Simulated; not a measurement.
The system is YbNi2.

```xyz
6
Lattice="0.0000 3.5495 3.5495 3.5495 0.0000 3.5495 3.5495 3.5495 0.0000" Properties=species:S:1:pos:R:3 pbc="T T T"
Yb    5.3243    5.3243    5.3243
Yb    3.5495    3.5495    3.5495
Ni    2.6621    0.8874    2.6621
Ni    2.6621    2.6621    0.8874
Ni    0.8874    2.6621    2.6621
Ni    0.8874    0.8874    0.8874
```

Base run:

| Property | Result |
| --- | --- |
| Program | unnamed code |
| Functional | r2SCAN |
| Potentials or basis | built-in PAW |
| Cutoff | 500 eV |
| Density cutoff | 2000 eV |
| k mesh | 5 × 5 × 5 |
| Occupations | fermi-dirac, width 0.05 eV |
| Spin | non-collinear spin, ferromagnetic start, spin-orbit coupling |
| Starting moments | [[1.0, 0.0, 0.0], [1.0, 0.0, 0.0], [1.0, 0.0, 0.0], [1.0, 0.0, 0.0], [1.0, 0.0, 0.0], [1.0, 0.0, 0.0]] μB |

Its results: band gap on the k mesh none (metal or under the smearing width); pressure -2.7 GPa; net moment 1.38 μB per cell.

Q: The run is repeated on the same cell with these changes: functional from r2SCAN to LDA; cutoff from 500 eV to 420 eV; density cutoff from 2000 eV to 1680 eV; k mesh from 5 × 5 × 5 to 7 × 7 × 7. What comes out?

A: Band gap on the k mesh none (metal or under the smearing width); pressure -10.2 GPa; net moment 0.00 μB per cell.

Several settings changed at once, so the effect can't be laid on one alone.

Caveats: without U or exact exchange the f levels are misplaced, which can close gaps and shift moments and volumes; the PAW data sets come from PBE, with cores solved anew for the run's functional, which leaves a small shift of forces and pressure; the magnetic or orbital state may not be the lowest (some runs).

Not every run made on this cell is shown here.

Wall-clock times with 6 atoms in the input: LDA band structure with spin-orbit coupling, 13 min on 2 threads of Arm Neoverse V2; r2SCAN band structure with spin-orbit coupling, 21 min on 2 threads of Intel Xeon at 2.5 GHz (Skylake/Cascade Lake). Launch command of the longer: `dft run input.yaml --threads 2 --pin off --max-ram 5632MiB --backend cpu --events-out ev --progress --plain --runs-dir out`. Each time covers all that its run computed. The hosts were shared, and the program was a development build.
